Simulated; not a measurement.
A 3-atom cell of Na2Se started from a crystallographic database was relaxed with 5 functionals in a PAW code, cell and atoms free, the symmetry of the start kept (meshes: PBE 6×6×6, r2SCAN 6×6×6, PBEsol 6×6×6, LDA 6×6×6, HSE06 4×4×4). The values are computed, spin-unpolarised, and not measurements.

The PBE result:
```xyz
3
Lattice="0.0000 3.4243 3.4243 3.4243 0.0000 3.4243 3.4243 3.4243 0.0000" Properties=species:S:1:pos:R:3 pbc="T T T"
Na    1.7122    1.7122    1.7122
Na    5.1365    5.1365    5.1365
Se    0.0000    0.0000    0.0000
```

It is cubic, Fm-3m (No. 225); conventional cell a = 6.849 Å, 26.77 Å³ an atom. Na is surrounded by 4 Se at 2.97 Å; Se is surrounded by 8 Na at 2.97 Å.

Question: How does the cell change with PBEsol?

Answer: a = 6.770 Å; the volume differs by -3.4 % from PBE's. Na has 4 Se at 2.93 Å; Se has 8 Na at 2.93 Å.

Question: How does the cell change with HSE06?

Answer: a = 6.802 Å; the volume differs by -2.0 % from PBE's. Na is surrounded by 4 Se at 2.95 Å; Se is surrounded by 8 Na at 2.95 Å.

Question: Held at the r2SCAN cell, what mean stress do LDA and PBE find, and does its sign point to their own minimum?

Answer: Yes. LDA -1.54 GPa, and its relaxed volume is -5.9 % from r2SCAN's; PBE +0.75 GPa, and its relaxed volume is +3.0 % from r2SCAN's. Compression counts positive, so a positive stress asks for a larger cell.

Wall times with 3 atoms in the input: LDA single point, 2.1 s; PBE band structure, 3.8 s; PBE relaxation, 5.8 s; PBEsol relaxation, 6.6 s; LDA relaxation, 6.6 s; r2SCAN relaxation, 14 s; HSE06 relaxation, 76 s. They ran on 2 threads (processor not recorded). This isn't a like-for-like benchmark. The program was a development build.
